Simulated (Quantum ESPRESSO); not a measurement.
# PtSeS (P3m1) in Quantum ESPRESSO: further runs

The runs below take PtSeS through single point, equation of state, with PBEsol.

All numbers are computed with Quantum ESPRESSO 7.5; they aren't measurements. Logs are shortened: lines on timing, memory, paths and dates and some standing lists are left out, and cuts for length are marked.

### 1 The crystal as given

It takes space group P3m1 (No. 156, trigonal). The conventional cell has a = 3.682 Å, b = 3.682 Å, c = 5.426 Å, α = 90.00°, β = 90.00°, γ = 120.00°. Pt (site symmetry 3m) is surrounded by 3 S at 2.44 Å and 3 Se at 2.51 Å. Around Se (site symmetry 3m) lie 3 Pt at 2.51 Å. Around S (site symmetry 3m) lie 3 Pt at 2.44 Å.

The cell comes from a database or a generator and needn't be the stable form of this composition.

### 2 Single point, PBEsol, 19.97 Å³/atom

Contents of pw.in:

```
&CONTROL
  calculation = 'scf'
  prefix = 'pwscf'
  outdir = './tmp'
  pseudo_dir = './pseudo'
  tstress = .true.
  disk_io = 'nowf'
/
&SYSTEM
  ibrav = 0
  nat = 3
  ntyp = 3
  ecutwfc = 45
  ecutrho = 360
  nbnd = 21
  occupations = 'smearing'
  smearing = 'fd'
  degauss = 0.00367493
/
&ELECTRONS
  conv_thr = 6d-10
  electron_maxstep = 120
  mixing_beta = 0.5
/
ATOMIC_SPECIES
Pt   195.0840 pt_pbesol_v1.4.uspp.F.UPF
Se    78.9710 se_pbesol_v1.uspp.F.UPF
S     32.0600 s_pbesol_v1.4.uspp.F.UPF
CELL_PARAMETERS angstrom
   3.6073095840    0.0000000000    0.0000000000
  -1.8036547920    3.1240217391    0.0000000000
   0.0000000000    0.0000000000    5.3156064686
ATOMIC_POSITIONS crystal
Pt     0.3333333333    0.6666666667    0.0080690000
Se     0.0000000000    0.0000000000    0.7616700000
S      0.6666666667    0.3333333333    0.2302610000
K_POINTS automatic
8 8 5 0 0 0
```

Potentials or basis: GBRV 1.5 PBEsol.

Command:

```console
$ OMP_NUM_THREADS=1 mpirun -n 2 pw.x -nk 2 -in pw.in > pw.out
```

pw.out:

```text
This program is part of the open-source Quantum ESPRESSO suite
     for quantum simulation of materials; please cite
         "P. Giannozzi et al., J. Phys.:Condens. Matter 21 395502 (2009);
         "P. Giannozzi et al., J. Phys.:Condens. Matter 29 465901 (2017);
         "P. Giannozzi et al., J. Chem. Phys. 152 154105 (2020);
     in publications or presentations arising from this work. More details at

     Message from routine setup:
     using ibrav=0 with symmetry is DISCOURAGED, use correct ibrav instead

     K-points division:     npool     =       2
     Subspace diagonalization in iterative solution of the eigenvalue problem:
     a serial algorithm will be used

     G-vector sticks info
     --------------------
     sticks:   dense  smooth     PW     G-vecs:    dense   smooth      PW
     Sum        1159     583    163                46723    16501    2657

     Using Slab Decomposition

     bravais-lattice index     =            0
     lattice parameter (alat)  =       6.8168  a.u.
     unit-cell volume          =     404.2471 (a.u.)^3
     number of atoms/cell      =            3
     number of atomic types    =            3
     number of electrons       =        28.00
     number of Kohn-Sham states=           21
     kinetic-energy cutoff     =      45.0000  Ry
     charge density cutoff     =     360.0000  Ry
     scf convergence threshold =      6.0E-10
     mixing beta               =       0.5000
     number of iterations used =            8  plain     mixing
     Exchange-correlation= SLA  PW   PSX  PSC
                           (   1   4  10   8   0   0   0)

     celldm(1)=   6.816827  celldm(2)=   0.000000  celldm(3)=   0.000000
     celldm(4)=   0.000000  celldm(5)=   0.000000  celldm(6)=   0.000000

     crystal axes: (cart. coord. in units of alat)
               a(1) = (   1.000000   0.000000   0.000000 )
               a(2) = (  -0.500000   0.866025   0.000000 )
               a(3) = (   0.000000   0.000000   1.473565 )

     reciprocal axes: (cart. coord. in units 2 pi/alat)
               b(1) = (  1.000000  0.577350 -0.000000 )
               b(2) = (  0.000000  1.154701  0.000000 )
               b(3) = (  0.000000 -0.000000  0.678626 )

     PseudoPot. # 1 for Pt read from file:
     pt_pbesol_v1.4.uspp.F.UPF
     Pseudo is Ultrasoft + core correction, Zval = 16.0
     Generated by new atomic code, or converted to UPF format
     Using radial grid of  985 points,  6 beta functions with:
                l(1) =   0
                l(2) =   0
                l(3) =   1
                l(4) =   1
                l(5) =   2
                l(6) =   2
     Q(r) pseudized with  8 coefficients,  rinner =    1.300   1.300   1.300
                                                       1.300   1.300

     PseudoPot. # 2 for Se read from file:
     se_pbesol_v1.uspp.F.UPF
     Pseudo is Ultrasoft + core correction, Zval =  6.0
     Generated by new atomic code, or converted to UPF format
     Using radial grid of  877 points,  6 beta functions with:
                l(1) =   0
                l(2) =   0
                l(3) =   1
                l(4) =   1
                l(5) =   2
                l(6) =   2
     Q(r) pseudized with  8 coefficients,  rinner =    1.300   1.300   1.300
                                                       1.300   1.300

     PseudoPot. # 3 for S  read from file:
     s_pbesol_v1.4.uspp.F.UPF
     Pseudo is Ultrasoft + core correction, Zval =  6.0
     Generated by new atomic code, or converted to UPF format
     Using radial grid of  907 points,  6 beta functions with:
                l(1) =   0
                l(2) =   0
                l(3) =   1
                l(4) =   1
                l(5) =   2
                l(6) =   2
     Q(r) pseudized with  8 coefficients,  rinner =    1.300   1.300   1.300
                                                       1.300   1.300

     atomic species   valence    mass     pseudopotential
     Pt               16.00   195.08400     Pt( 1.00)
     Se                6.00    78.97100     Se( 1.00)
     S                 6.00    32.06000     S ( 1.00)

      6 Sym. Ops. (no inversion) found

   Cartesian axes

     site n.     atom                  positions (alat units)
         1        Pt     tau(   1) = (  -0.0000000   0.5773503   0.0118902  )
         2        Se     tau(   2) = (   0.0000000   0.0000000   1.1223705  )
         3        S      tau(   3) = (   0.5000000   0.2886751   0.3393046  )

     number of k points=    40  Fermi-Dirac smearing, width (Ry)=  0.0037
                       cart. coord. in units 2pi/alat
        k(    1) = (   0.0000000   0.0000000   0.0000000), wk =   0.0062500
        k(    2) = (   0.0000000   0.0000000   0.1357252), wk =   0.0125000
        k(    3) = (   0.0000000   0.0000000   0.2714505), wk =   0.0125000
        k(    4) = (   0.0000000   0.1443376   0.0000000), wk =   0.0375000
[... 87 lines left out ...]

     total energy              =    -277.95457649 Ry
     estimated scf accuracy    <          1.1E-09 Ry

     iteration # 11     ecut=    45.00 Ry     beta= 0.50
     Davidson diagonalization with overlap
     ethr =  3.86E-12,  avg # of iterations =  4.5

     negative rho (up, down):  1.710E-01 0.000E+00

     End of self-consistent calculation

          k = 0.0000 0.0000 0.0000 (  2067 PWs)   bands (ev):

   -43.5215 -43.5215 -43.4444  -5.1691  -2.4464   3.3367   3.7087   3.7087
     6.3293   6.3293   7.9772   9.2913   9.2913  10.1794  12.3618  12.3618
    14.5559  15.0657  17.9530  17.9530  21.7857

          k = 0.0000 0.0000 0.1357 (  2073 PWs)   bands (ev):

   -43.5215 -43.5215 -43.4444  -5.0824  -2.6627   3.7143   3.7155   3.7155
     6.3239   6.3239   7.9120   9.2175   9.2175   9.6463  12.5167  12.5167
    14.7225  15.7242  17.8708  17.8708  20.7899

          k = 0.0000 0.0000 0.2715 (  2080 PWs)   bands (ev):

   -43.5215 -43.5215 -43.4444  -4.9127  -3.0209   3.7267   3.7267   4.4247
     6.3154   6.3154   7.6457   8.9482   9.1061   9.1061  12.7745  12.7745
    15.1546  16.6705  17.6967  17.6967  19.5112

          k = 0.0000 0.1443 0.0000 (  2053 PWs)   bands (ev):

   -43.5242 -43.5222 -43.4440  -4.9765  -2.5129   3.5197   3.8232   3.8275
     6.0482   6.2023   7.6030   8.9596   9.2466  10.1498  11.6766  12.2457
    15.4389  15.9984  17.5318  18.5695  20.4060

          k = 0.0000 0.1443 0.1357 (  2064 PWs)   bands (ev):

   -43.5242 -43.5222 -43.4440  -4.8928  -2.6971   3.5493   3.8205   4.1082
     6.0086   6.2061   7.5873   8.7090   9.3318  10.1146  11.7766  12.0619
    15.4706  16.1278  17.7608  18.8124  19.5262

          k = 0.0000 0.1443 0.2715 (  2072 PWs)   bands (ev):

   -43.5242 -43.5222 -43.4440  -4.7249  -3.0206   3.6125   3.8331   4.5995
     5.9988   6.1864   7.6523   8.2330   9.2427   9.8368  11.8495  12.2594
    15.7577  16.4804  18.0082  18.6065  18.7801

          k = 0.0000 0.2887 0.0000 (  2051 PWs)   bands (ev):

   -43.5306 -43.5238 -43.4431  -4.4502  -2.6765   3.8514   4.1007   4.2925
     5.0990   6.0576   7.0540   8.5195   8.8264   9.2813  11.5799  12.2891
    15.4244  17.1552  18.2280  18.9209  19.2148

          k = 0.0000 0.2887 0.1357 (  2050 PWs)   bands (ev):

   -43.5306 -43.5238 -43.4431  -4.3863  -2.7702   3.5465   4.0719   4.6586
     5.0294   6.0865   7.0419   8.6977   8.9903   9.9775  10.7913  11.9199
    15.0400  16.7294  18.3509  19.6591  19.7952
[... 139 lines left out ...]
          k = 0.0000-0.1443 0.2715 (  2072 PWs)   bands (ev):

   -43.5242 -43.5222 -43.4440  -4.7225  -3.0263   3.6210   3.8483   4.5929
     6.0297   6.1694   7.7539   8.1171   9.1208   9.8673  11.6277  12.5608
    15.9344  16.8491  17.5716  18.2255  18.9741

          k = 0.0000-0.2887 0.1357 (  2050 PWs)   bands (ev):

   -43.5306 -43.5238 -43.4431  -4.3598  -2.8306   3.8251   4.1210   4.4025
     5.2699   6.0174   7.1778   8.4675   8.7338   8.7958  11.8505  12.4177
    15.6961  17.0144  18.0751  19.0732  19.3697

          k = 0.0000-0.2887 0.2715 (  2059 PWs)   bands (ev):

   -43.5306 -43.5238 -43.4431  -4.2071  -3.0500   3.6006   4.1034   4.6173
     5.4261   6.0239   7.2179   8.5189   8.9261   8.9994  11.3416  12.1302
    15.5192  16.9330  17.9734  19.5538  19.5757

          k = 0.0000-0.4330 0.1357 (  2053 PWs)   bands (ev):

   -43.5371 -43.5254 -43.4422  -3.6822  -2.9831   3.4025   4.2947   4.7323
     5.2502   6.2848   7.0210   7.4922   8.0459   8.0740  12.2933  12.4444
    14.7626  16.5947  18.2623  18.9622  19.5490

          k = 0.0000-0.4330 0.2715 (  2063 PWs)   bands (ev):

   -43.5371 -43.5254 -43.4422  -3.6057  -3.0446   3.2278   4.2476   4.3876
     5.5521   6.3304   7.2085   7.3651   8.1994   8.6517  12.0229  12.0699
    14.7593  16.1258  17.8304  19.6126  20.1297

          k =-0.1250-0.3608 0.1357 (  2060 PWs)   bands (ev):

   -43.5342 -43.5259 -43.4425  -3.9249  -2.9030   3.8594   4.1280   4.5211
     5.2816   5.6625   7.0674   7.8023   8.2751   8.9950  11.6786  12.0878
    15.7534  17.2184  17.9486  18.8197  19.3268

          k =-0.1250-0.3608 0.2715 (  2061 PWs)   bands (ev):

   -43.5342 -43.5259 -43.4425  -3.7967  -3.0493   3.6306   3.9685   4.5998
     5.5377   5.6981   7.1324   8.0093   8.6107   8.7975  11.3918  11.9198
    15.8369  16.7734  18.4569  18.8624  19.4695

          k =-0.1250-0.5052 0.1357 (  2064 PWs)   bands (ev):

   -43.5383 -43.5275 -43.4418  -3.3837  -2.9965   3.1337   4.2080   5.1072
     5.2767   6.0420   6.9099   7.1040   7.8364   8.4546  11.7163  12.0775
    15.1798  16.8891  18.0365  18.9631  19.7644

          k =-0.1250-0.5052 0.2715 (  2061 PWs)   bands (ev):

   -43.5383 -43.5275 -43.4418  -3.3838  -2.9671   3.0208   4.1142   4.8869
     5.4000   6.1110   6.9516   7.1072   8.1377   8.4497  11.6452  12.4198
    15.1848  16.3162  17.9886  19.1629  19.7519

     the Fermi energy is    10.4383 ev

!    total energy              =    -277.95457649 Ry
     estimated scf accuracy    <          8.6E-11 Ry
     smearing contrib. (-TS)   =      -0.00001221 Ry
     internal energy E=F+TS    =    -277.95456427 Ry

     The total energy is F=E-TS. E is the sum of the following terms:
     one-electron contribution =    -103.66586134 Ry
     hartree contribution      =      66.38299329 Ry
     xc contribution           =     -94.44604832 Ry
     ewald contribution        =    -146.22564790 Ry

     convergence has been achieved in  11 iterations

     Computing stress (Cartesian axis) and pressure

     negative rho (up, down):  1.710E-01 0.000E+00
          total   stress  (Ry/bohr**3)                   (kbar)     P=       22.15
   0.00019312  -0.00000000   0.00000000           28.41       -0.00        0.00
  -0.00000000   0.00019312   0.00000000           -0.00       28.41        0.00
   0.00000000   0.00000000   0.00006549            0.00        0.00        9.63

=------------------------------------------------------------------------------=
   JOB DONE.
=------------------------------------------------------------------------------=
```

Run time: 14 s. Hardware: 2 MPI ranks of AMD EPYC 9R45 (Zen 5), shared host; peak memory 0.32 GiB.

Results:

```
Free energy            : -3781.7647 eV
Pressure               : 2.2 GPa
Band gap on the k mesh : 0.58 eV, indirect (least direct gap 0.81 eV)
```

Caveat: spin-orbit coupling is left out, which moves the levels of the heavy elements; an odd mesh through Γ misses points on the zone boundary, where band edges often lie.

### 3 Single point, PBEsol, 20.39 Å³/atom

Edit pw.in of step 2 so:

```diff
@@ -29,5 +29,5 @@
 CELL_PARAMETERS angstrom
-   3.6073095840    0.0000000000    0.0000000000
-  -1.8036547920    3.1240217391    0.0000000000
-   0.0000000000    0.0000000000    5.3156064686
+   3.6327140096    0.0000000000    0.0000000000
+  -1.8163570048    3.1460226171    0.0000000000
+   0.0000000000    0.0000000000    5.3530415504
 ATOMIC_POSITIONS crystal
```

Potentials or basis: GBRV 1.5 PBEsol.

Command:

```console
$ OMP_NUM_THREADS=1 mpirun -n 2 pw.x -nk 2 -in pw.in > pw.out
```

Wall time 14 s (2 MPI ranks of AMD EPYC 9R45 (Zen 5), shared host); peak memory 0.32 GiB.

The run converged. Its results:

```
Free energy            : -3781.7720 eV
Pressure               : -0.6 GPa
Band gap on the k mesh : 0.55 eV, indirect (least direct gap 0.80 eV)
```

Caveat: spin-orbit coupling is left out, which moves the levels of the heavy elements; an odd mesh through Γ misses points on the zone boundary, where band edges often lie.

### 4 Single point, PBEsol, 20.82 Å³/atom

Edit pw.in of step 3 so:

```diff
@@ -29,5 +29,5 @@
 CELL_PARAMETERS angstrom
-   3.6327140096    0.0000000000    0.0000000000
-  -1.8163570048    3.1460226171    0.0000000000
-   0.0000000000    0.0000000000    5.3530415504
+   3.6577680014    0.0000000000    0.0000000000
+  -1.8288840007    3.1677200104    0.0000000000
+   0.0000000000    0.0000000000    5.3899602449
 ATOMIC_POSITIONS crystal
```

Command:

```console
$ OMP_NUM_THREADS=1 mpirun -n 2 pw.x -nk 2 -in pw.in > pw.out
```

It took 14 s on 2 MPI ranks of AMD EPYC 9R45 (Zen 5), shared host; peak memory 0.32 GiB.

Results (log left out):

```
Free energy            : -3781.7583 eV
Pressure               : -3.1 GPa
Band gap on the k mesh : 0.52 eV, indirect (least direct gap 0.79 eV)
```

Caveat: spin-orbit coupling is left out, which moves the levels of the heavy elements; an odd mesh through Γ misses points on the zone boundary, where band edges often lie; this functional lacks dispersion, which binds the layers, so the pressure and a relaxed spacing across them are unreliable.

### 5 Single point, PBEsol, 21.24 Å³/atom

Edit pw.in of step 4 so:

```diff
@@ -29,5 +29,5 @@
 CELL_PARAMETERS angstrom
-   3.6577680014    0.0000000000    0.0000000000
-  -1.8288840007    3.1677200104    0.0000000000
-   0.0000000000    0.0000000000    5.3899602449
+   3.6824833998    0.0000000000    0.0000000000
+  -1.8412416999    3.1891241733    0.0000000000
+   0.0000000000    0.0000000000    5.4263800000
 ATOMIC_POSITIONS crystal
```

Command:

```console
$ OMP_NUM_THREADS=1 mpirun -n 2 pw.x -nk 2 -in pw.in > pw.out
```

Run time: 14 s. Hardware: 2 MPI ranks of AMD EPYC 9R45 (Zen 5), shared host; peak memory 0.32 GiB.

Results (log left out):

| Property | Result |
| --- | --- |
| Free energy | -3781.7258 eV |
| Pressure | -5.3 GPa |
| Band gap on the k mesh | 0.49 eV, indirect (least direct gap 0.78 eV) |

Caveat: spin-orbit coupling is left out, which moves the levels of the heavy elements; an odd mesh through Γ misses points on the zone boundary, where band edges often lie; this functional lacks dispersion, which binds the layers, so the pressure and a relaxed spacing across them are unreliable.

### 6 Single point, PBEsol, 21.67 Å³/atom

Edit pw.in of step 5 so:

```diff
@@ -29,5 +29,5 @@
 CELL_PARAMETERS angstrom
-   3.6824833998    0.0000000000    0.0000000000
-  -1.8412416999    3.1891241733    0.0000000000
-   0.0000000000    0.0000000000    5.4263800000
+   3.7068714178    0.0000000000    0.0000000000
+  -1.8534357089    3.2102448165    0.0000000000
+   0.0000000000    0.0000000000    5.4623173387
 ATOMIC_POSITIONS crystal
```

Potentials or basis: GBRV 1.5 PBEsol.

Command:

```console
$ OMP_NUM_THREADS=1 mpirun -n 2 pw.x -nk 2 -in pw.in > pw.out
```

Wall time 14 s (2 MPI ranks of AMD EPYC 9R45 (Zen 5), shared host); peak memory 0.34 GiB.

The run converged. Its results:

| Quantity | Value |
| --- | --- |
| Free energy | -3781.6767 eV |
| Pressure | -7.3 GPa |
| Band gap on the k mesh | 0.47 eV, indirect (least direct gap 0.77 eV) |

Caveat: spin-orbit coupling is left out, which moves the levels of the heavy elements; an odd mesh through Γ misses points on the zone boundary, where band edges often lie; this functional lacks dispersion, which binds the layers, so the pressure and a relaxed spacing across them are unreliable.

### 7 Single point, PBEsol, 22.09 Å³/atom

Edit pw.in of step 6 so:

```diff
@@ -29,5 +29,5 @@
 CELL_PARAMETERS angstrom
-   3.7068714178    0.0000000000    0.0000000000
-  -1.8534357089    3.2102448165    0.0000000000
-   0.0000000000    0.0000000000    5.4623173387
+   3.7309426859    0.0000000000    0.0000000000
+  -1.8654713430    3.2310911461    0.0000000000
+   0.0000000000    0.0000000000    5.4977879257
 ATOMIC_POSITIONS crystal
```

Command:

```console
$ OMP_NUM_THREADS=1 mpirun -n 2 pw.x -nk 2 -in pw.in > pw.out
```

Wall time 15 s (2 MPI ranks of AMD EPYC 9R45 (Zen 5), shared host); peak memory 0.34 GiB.

It converged, with:

* Free energy: -3781.6131 eV
* Pressure: -9.0 GPa
* Band gap on the k mesh: 0.45 eV, indirect (least direct gap 0.76 eV)

Caveat: spin-orbit coupling is left out, which moves the levels of the heavy elements; an odd mesh through Γ misses points on the zone boundary, where band edges often lie; this functional lacks dispersion, which binds the layers, so the pressure and a relaxed spacing across them are unreliable.

### 8 Single point, PBEsol, 22.52 Å³/atom

Edit pw.in of step 7 so:

```diff
@@ -29,5 +29,5 @@
 CELL_PARAMETERS angstrom
-   3.7309426859    0.0000000000    0.0000000000
-  -1.8654713430    3.2310911461    0.0000000000
-   0.0000000000    0.0000000000    5.4977879257
+   3.7547072928    0.0000000000    0.0000000000
+  -1.8773536464    3.2516718994    0.0000000000
+   0.0000000000    0.0000000000    5.5328066273
 ATOMIC_POSITIONS crystal
```

Command:

```console
$ OMP_NUM_THREADS=1 mpirun -n 2 pw.x -nk 2 -in pw.in > pw.out
```

It took 16 s on 2 MPI ranks of AMD EPYC 9R45 (Zen 5), shared host; peak memory 0.34 GiB.

The run converged. Its results:

```
Free energy            : -3781.5366 eV
Pressure               : -10.5 GPa
Band gap on the k mesh : 0.43 eV, indirect (least direct gap 0.75 eV)
```

Caveat: spin-orbit coupling is left out, which moves the levels of the heavy elements; an odd mesh through Γ misses points on the zone boundary, where band edges often lie; this functional lacks dispersion, which binds the layers, so the pressure and a relaxed spacing across them are unreliable.

### 9 Equation of state, PBEsol

Potentials or basis: GBRV 1.5 PBEsol.

This step only gathers the single runs of the series.

Results:

| Item | Value |
| --- | --- |
| Equilibrium volume | 20.32 Å³/atom |
| Bulk modulus at fixed shape and positions | 130 GPa |
| Pressure derivative of the bulk modulus | 4.9 |

Energy against volume, from the lowest point:
```
volume (Å³/atom)  energy (meV/atom)
          19.968               2.46
          20.393               0.00
          20.817               4.60
          21.242              15.42
          21.667              31.77
          22.092              52.99
          22.517              78.47
```

Caveat: the cell was scaled at fixed shape and fractional positions, which overstates the stiffness of a crystal with free parameters, most of all of layers and chains; this functional lacks dispersion, which binds the layers, so the pressure and a relaxed spacing across them are unreliable. The run has no spin-orbit coupling, so splittings on Pt are missing.
